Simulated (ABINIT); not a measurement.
# TaN (Fm-3m) in ABINIT: reference runs

How does TaN come out in PBE? The cell is run as given and disturbed.

Everything below comes from runs of ABINIT 10.8.3 (patched build). Logs are shortened: lines on timing, memory, paths and dates and some standing lists are left out, and cuts for length are marked. The log counts tension as positive stress, the text compression.

### Step 1. The crystal as given

Symmetry: Fm-3m, No. 225, cubic system. Conventional cell: a = 4.423 Å, b = 4.423 Å, c = 4.423 Å, α = 90.00°, β = 90.00°, γ = 90.00°. Ta (site symmetry m-3m) is surrounded by 6 N at 2.21 Å. N (site symmetry m-3m) has 6 Ta at 2.21 Å as nearest neighbours.

The cell comes from a database or a generator and needn't be the stable form of this composition.

### Step 2. Single point, PBE

run.abi

```
# Pseudopotentials
pp_dirpath "./"
pseudos "Ta.GGA_PBE-JTH.xml, N.GGA_PBE-JTH.xml"

# Structure
structure "poscar:POSCAR"
natom 2

# Plane-wave basis
ecut 26.0
pawecutdg 48.0

# k points
kptopt 1
ngkpt 10 10 10
nshiftk 1
shiftk 0.0 0.0 0.0

# Exchange and correlation
ixc 11

# Bands and occupations
nband 13
occopt 3
tsmear 0.00183747

# SCF cycle
nstep 100
tolvrs 1.0e-9

# Output
iomode 3
prtwf 0
prtden 0
prteig 0
prtebands 0
enunit 2
```

POSCAR

```
TaN
1.0
    0.0000000000      2.2113230000      2.2113230000
    2.2113230000      0.0000000000      2.2113230000
    2.2113230000      2.2113230000      0.0000000000
Ta N
1 1
Direct
    0.5000000000      0.5000000000      0.5000000000  Ta
    0.0000000000      0.0000000000      0.0000000000  N
```

Potentials or basis: JTH PAW PBE v2.0.

The run is started by

```sh
abinit run.abi > log 2>&1
```

run.abo:

```text
.Version 10.8.3 of ABINIT
 Symmetries : space group Fm -3 m (#225); Bravais cF (face-center cubic)
================================================================================
 Values of the parameters that define the memory need of the present run
     intxc =       0    ionmov =       0      iscf =      17    lmnmax =      18
     lnmax =       6     mgfft =      30  mpssoang =       3    mqgrid =    3001
     natom =       2  nloc_mem =       2    nspden =       1   nspinor =       1
    nsppol =       1      nsym =      48    n1xccc =       1    ntypat =       2
    occopt =       3   xclevel =       2
       mpw =         938          nfft =       27000          nkpt =          47
 PAW method is used; the additional fine FFT grid is defined by:
   mgfftf=        40    nfftf =     64000
================================================================================
================================================================================

--------------------------------------------------------------------------------
------------- Echo of variables that govern the present computation ------------
--------------------------------------------------------------------------------
 -outvars: echo values of preprocessed input variables --------
            acell      1.0000000000E+00  1.0000000000E+00  1.0000000000E+00 Bohr
              amu      1.80947900E+02  1.40067400E+01
             ecut      2.60000000E+01 Hartree
           enunit           2
              ixc          11
         kptrlatt       10    0    0      0   10    0      0    0   10
          kptrlen      5.90970835E+01
            natom           2
            nband          13
            ngfft          30      30      30
          ngfftdg          40      40      40
             nkpt          47
            nstep         100
             nsym          48
           ntypat           2
           occopt           3
        pawecutdg      4.80000000E+01 Hartree
         pawxcdev           0
           prtden           0
        prtebands           0
           prteig           0
            prtwf           0
            rprim      0.0000000000E+00  4.1787948459E+00  4.1787948459E+00
                       4.1787948459E+00  0.0000000000E+00  4.1787948459E+00
                       4.1787948459E+00  4.1787948459E+00  0.0000000000E+00
          spgroup         225
           tolvrs      1.00000000E-09
           tsmear      1.83747000E-03 Hartree
            typat      1  2
           useylm           1
           xangst      2.2113230000E+00  2.2113230000E+00  2.2113230000E+00
                       0.0000000000E+00  0.0000000000E+00  0.0000000000E+00
            xcart      4.1787948459E+00  4.1787948459E+00  4.1787948459E+00
                       0.0000000000E+00  0.0000000000E+00  0.0000000000E+00
             xred      5.0000000000E-01  5.0000000000E-01  5.0000000000E-01
                       0.0000000000E+00  0.0000000000E+00  0.0000000000E+00
            znucl       73.00000    7.00000

================================================================================

 chkinp: Checking input parameters for consistency.

================================================================================
== DATASET  1 ==================================================================

--- !DatasetInfo
iteration_state: {dtset: 1, }
dimensions: {natom: 2, nkpt: 47, mband: 13, nsppol: 1, nspinor: 1, nspden: 1, mpw: 938, }
cutoff_energies: {ecut:  26.0, pawecutdg:  48.0, }
electrons: {nelect:   1.80000000E+01, charge:   0.00000000E+00, occopt:   3.00000000E+00, tsmear:   1.83747000E-03, }
meta: {optdriver: 0, ionmov: 0, optcell: 0, iscf: 17, paral_kgb: 0, }
...

 Exchange-correlation functional for the present dataset will be:
  GGA: Perdew-Burke-Ernzerhof functional - ixc=11
  J.P.Perdew, K.Burke, M.Ernzerhof, PRL 77, 3865 (1996)

 Real(R)+Recip(G) space primitive vectors, cartesian coordinates (Bohr,Bohr^-1):
 R(1)=  0.0000000  4.1787948  4.1787948  G(1)= -0.1196517  0.1196517  0.1196517
 R(2)=  4.1787948  0.0000000  4.1787948  G(2)=  0.1196517 -0.1196517  0.1196517
 R(3)=  4.1787948  4.1787948  0.0000000  G(3)=  0.1196517  0.1196517 -0.1196517
 Unit cell volume ucvol=  1.4594296E+02 bohr^3
 Angles (23,13,12)=  6.00000000E+01  6.00000000E+01  6.00000000E+01 degrees

 Coarse grid specifications (used for wave-functions):

 getcut: wavevector=  0.0000  0.0000  0.0000  ngfft=  30  30  30
         ecut(hartree)=     26.000   => boxcut(ratio)=   2.21404

 getcut : COMMENT -
  Note that boxcut > 2.2 ; recall that boxcut=Gcut(box)/Gcut(sphere) = 2
  is sufficient for exact treatment of convolution.
  Such a large boxcut is a waste : you could raise ecut
  e.g. ecut=   31.862819 Hartrees makes boxcut=2

[... 58 lines left out ...]
  sigma(2 2)=  5.30937159E-05  sigma(3 1)=  0.00000000E+00
  sigma(3 3)=  5.30937159E-05  sigma(2 1)=  0.00000000E+00

--- !ResultsGS
iteration_state: {dtset: 1, }
comment   : Summary of ground state results
lattice_vectors:
- [  0.0000000,   4.1787948,   4.1787948, ]
- [  4.1787948,   0.0000000,   4.1787948, ]
- [  4.1787948,   4.1787948,   0.0000000, ]
lattice_lengths: [   5.90971,    5.90971,    5.90971, ]
lattice_angles: [ 60.000,  60.000,  60.000, ] # degrees, (23, 13, 12)
lattice_volume:   1.4594296E+02
convergence: {deltae: -3.041E-12, res2:  1.607E-10, residm:  3.558E-05, diffor: null, }
etotal    :  -6.90634029E+01
entropy   :   0.00000000E+00
fermie    :   2.25852017E-01
cartesian_stress_tensor: # hartree/bohr^3
- [  5.30937159E-05,   0.00000000E+00,   0.00000000E+00, ]
- [  0.00000000E+00,   5.30937159E-05,   0.00000000E+00, ]
- [  0.00000000E+00,   0.00000000E+00,   5.30937159E-05, ]
pressure_GPa:  -1.5621E+00
xred      :
- [  5.0000E-01,   5.0000E-01,   5.0000E-01, Ta]
- [  0.0000E+00,   0.0000E+00,   0.0000E+00,  N]
cartesian_forces: # hartree/bohr
- [ -0.00000000E+00,  -0.00000000E+00,  -0.00000000E+00, ]
- [ -0.00000000E+00,  -0.00000000E+00,  -0.00000000E+00, ]
force_length_stats: {min:   0.00000000E+00, max:   0.00000000E+00, mean:   0.00000000E+00, }
...

 Integrated electronic density in atomic spheres:
 ------------------------------------------------
 Atom  Sphere_radius  Integrated_density
    1        2.41973         10.70341523
    2        1.20497          2.54416895

================================================================================

 ----iterations are completed or convergence reached----

 Mean square residual over all n,k,spin=   19.814E-08; max=  35.582E-06
 reduced coordinates (array xred) for    2 atoms
       0.500000000000      0.500000000000      0.500000000000
       0.000000000000      0.000000000000      0.000000000000
 rms dE/dt=  0.0000E+00; max dE/dt=  0.0000E+00; dE/dt below (all hartree)
    1       0.000000000000      0.000000000000      0.000000000000
    2       0.000000000000      0.000000000000      0.000000000000

 cartesian coordinates (angstrom) at end:
    1      2.21132300000000     2.21132300000000     2.21132300000000
    2      0.00000000000000     0.00000000000000     0.00000000000000

 cartesian forces (hartree/bohr) at end:
    1     -0.00000000000000    -0.00000000000000    -0.00000000000000
    2     -0.00000000000000    -0.00000000000000    -0.00000000000000
 frms,max,avg= 0.0000000E+00 0.0000000E+00   0.000E+00  0.000E+00  0.000E+00 h/b

 cartesian forces (eV/Angstrom) at end:
    1     -0.00000000000000    -0.00000000000000    -0.00000000000000
    2     -0.00000000000000    -0.00000000000000    -0.00000000000000
 frms,max,avg= 0.0000000E+00 0.0000000E+00   0.000E+00  0.000E+00  0.000E+00 e/A
 length scales=  1.000000000000  1.000000000000  1.000000000000 bohr
              =  0.529177210544  0.529177210544  0.529177210544 angstroms
 Fermi (or HOMO) energy (hartree) =   0.22585   Average Vxc (hartree)=  -0.48907
 Eigenvalues (hartree) for nkpt=  47  k points:
 kpt#   1, nband= 13, wtk=  0.00100, kpt=  0.0000  0.0000  0.0000 (reduced coord)
  -2.33308   -1.09144   -1.09144   -1.09144   -0.46250    0.08618    0.08618    0.08618
   0.14910    0.14910    0.14910    0.22713    0.22713
      occupation numbers for kpt#   1
   2.00000    2.00000    2.00000    2.00000    2.00000    2.00000    2.00000    2.00000
   2.00000    2.00000    2.00000    0.66660    0.66660
 prteigrs : prtvol=0 or 1, do not print more k-points.

 Fermi (or HOMO) energy (eV) =   6.14575   Average Vxc (eV)= -13.30820
 Eigenvalues (   eV  ) for nkpt=  47  k points:
 kpt#   1, nband= 13, wtk=  0.00100, kpt=  0.0000  0.0000  0.0000 (reduced coord)
 -63.48641  -29.69952  -29.69952  -29.69952  -12.58516    2.34519    2.34519    2.34519
   4.05728    4.05728    4.05728    6.18041    6.18041
 prteigrs : prtvol=0 or 1, do not print more k-points.

--- !EnergyTerms
iteration_state     : {dtset: 1, }
comment             : Components of total free energy in Hartree
kinetic             :  1.20291779825415E+01
hartree             :  8.12524983875635E+00
xc                  : -1.09183876033509E+01
Ewald energy        : -6.16881514544083E+01
psp_core            :  9.86716770776381E+00
local_psp           : -1.14077452705798E+01
PAW spherical_terms : -1.50705054265652E+01
internal            : -6.90631942258426E+01
'-kT*entropy'       : -2.16312879916336E-04
total_energy        : -6.90634105387225E+01
total_energy_eV     : -1.87931113963393E+03
...

--- !EnergyTermsDC
iteration_state     : {dtset: 1, }
comment             : '"Double-counting" decomposition of free energy'
band_energy         : -1.19322322027205E+01
Ewald energy        : -6.16881514544083E+01
psp_core            :  9.86716770776381E+00
xc_dc               : -1.17672798164938E+01
PAW spherical_terms :  6.45730915287391E+00
internal            : -6.90631866129850E+01
'-kT*entropy'       : -2.16312879916336E-04
total_energy_dc     : -6.90634029258649E+01
total_energy_dc_eV  : -1.87931093247752E+03
...

--- !EnergyTermsWithPAWCore
iteration_state     : {dtset: 1, }
comment             : 'Components of total free energy, including PAW core contributions'
Total energy        : -1.56597399268449E+04
Total energy DC     : -1.56597399192320E+04
Total energy (eV)   : -4.26123231660986E+05
Total energy DC (eV): -4.26123231453829E+05
...

 Cartesian components of stress tensor (hartree/bohr^3)
  sigma(1 1)=  5.30937159E-05  sigma(3 2)=  0.00000000E+00
  sigma(2 2)=  5.30937159E-05  sigma(3 1)=  0.00000000E+00
  sigma(3 3)=  5.30937159E-05  sigma(2 1)=  0.00000000E+00

-Cartesian components of stress tensor (GPa)         [Pressure= -1.5621E+00 GPa]
- sigma(1 1)=  1.56207105E+00  sigma(3 2)=  0.00000000E+00
- sigma(2 2)=  1.56207105E+00  sigma(3 1)=  0.00000000E+00
- sigma(3 3)=  1.56207105E+00  sigma(2 1)=  0.00000000E+00

== END DATASET(S) ==============================================================
================================================================================

 -outvars: echo values of variables after computation  --------
            acell      1.0000000000E+00  1.0000000000E+00  1.0000000000E+00 Bohr
           etotal     -6.9063402926E+01
            fcart     -0.0000000000E+00 -0.0000000000E+00 -0.0000000000E+00
                      -0.0000000000E+00 -0.0000000000E+00 -0.0000000000E+00
            rprim      0.0000000000E+00  4.1787948459E+00  4.1787948459E+00
                       4.1787948459E+00  0.0000000000E+00  4.1787948459E+00
                       4.1787948459E+00  4.1787948459E+00  0.0000000000E+00
           strten      5.3093715870E-05  5.3093715870E-05  5.3093715870E-05
                       0.0000000000E+00  0.0000000000E+00  0.0000000000E+00
           xangst      2.2113230000E+00  2.2113230000E+00  2.2113230000E+00
                       0.0000000000E+00  0.0000000000E+00  0.0000000000E+00
             xred      5.0000000000E-01  5.0000000000E-01  5.0000000000E-01
                       0.0000000000E+00  0.0000000000E+00  0.0000000000E+00
 Calculation completed.
```

Wall time 27 s (1 thread of Arm Neoverse V2, shared host); peak memory 0.12 GiB.

What came out:

| Item | Value |
| --- | --- |
| Free energy | -1879.3109 eV |
| Pressure | -1.6 GPa |
| Band gap on the k mesh | none (metal or under the smearing width) |
| Valence electrons inside the program's atomic spheres | Ta 10.70; N 2.54 |

The run has no spin-orbit coupling, so splittings on Ta are missing.

### Step 3. Single point, PBE (atoms moved at random, drawn with an rms of 0.05 Å)

run.abi, as its differences from that of step 2:

```diff
@@ -5,4 +5,17 @@
 # Structure
-structure "poscar:POSCAR"
+acell 3.1272829774 3.1272829774 3.1272829774 Angstrom
+rprim
+     0.0000000000     0.7071067812     0.7071067812
+     0.7071067812     0.0000000000     0.7071067812
+     0.7071067812     0.7071067812     0.0000000000
+ntypat 2
+znucl 73 7
 natom 2
+typat 1 2
+xred
+     0.5135260000     0.4842130000     0.5289790000
+    -0.0129020000    -0.0147020000     0.0156950000
+chkprim 0
+chksymtnons 0
+tolsym 1.0e-6
 
@@ -24,3 +37,3 @@
 occopt 3
-tsmear 0.00183747
+tsmear 0.05 eV
 
@@ -33,5 +46,7 @@
 prtwf 0
-prtden 0
 prteig 0
 prtebands 0
-enunit 2
+prtden 1
+prtvha 1
+prtvclmb 1
+prtpot 1
```

Potentials or basis: JTH PAW PBE v2.0.

The run is started by

```sh
abinit run.abi > log 2>&1
```

Wall time 4.4 min (1 thread of Arm Neoverse V2, shared host); peak memory 0.33 GiB.

The run converged. Its results:

```
Free energy                                           : -1879.2687 eV
Pressure                                              : 0.3 GPa
Largest force                                         : 0.837 eV/Å
Band gap on the k mesh                                : none (metal or under the smearing width)
Valence electrons inside the program's atomic spheres : Ta 10.71; N 2.60
```

Forces in eV/Å, atoms in the order of the input:
```
Ta  -0.208 -0.682 -0.438
N    0.208  0.682  0.438
```

Stress tensor (GPa, compression positive):
```
-0.95 -0.18 -0.08
-0.18  1.73 -0.32
-0.08 -0.32  0.01
```

Levels at points of the mesh, in eV from the Fermi level:
| k point | band 7 | band 8 | band 9 | band 10 | band 11 | band 12 |
| --- | --- | --- | --- | --- | --- | --- |
| (0.00, 0.00, 0.00) | -4.06 | -4.01 | -2.05 | -1.83 | -1.69 | 0.15 |
| (0.50, 0.00, 0.00) | -7.47 | -7.43 | 1.78 | 1.81 | 1.97 | 3.68 |
| (0.00, 0.50, 0.00) | -7.44 | -7.39 | 1.76 | 1.82 | 1.93 | 3.59 |
| (0.50, 0.50, 0.00) | -5.78 | -4.66 | -4.16 | 2.13 | 3.44 | 3.45 |
| (0.00, 0.00, 0.50) | -7.45 | -7.40 | 1.77 | 1.80 | 1.95 | 3.61 |
| (0.50, 0.00, 0.50) | -5.59 | -4.64 | -4.37 | 2.10 | 3.44 | 3.44 |
| (0.00, 0.50, 0.50) | -5.86 | -4.67 | -4.07 | 2.15 | 3.45 | 3.45 |
| (0.50, 0.50, 0.50) | -7.49 | -7.48 | 1.82 | 1.86 | 1.94 | 3.80 |

The run has no spin-orbit coupling, so splittings on Ta are missing.
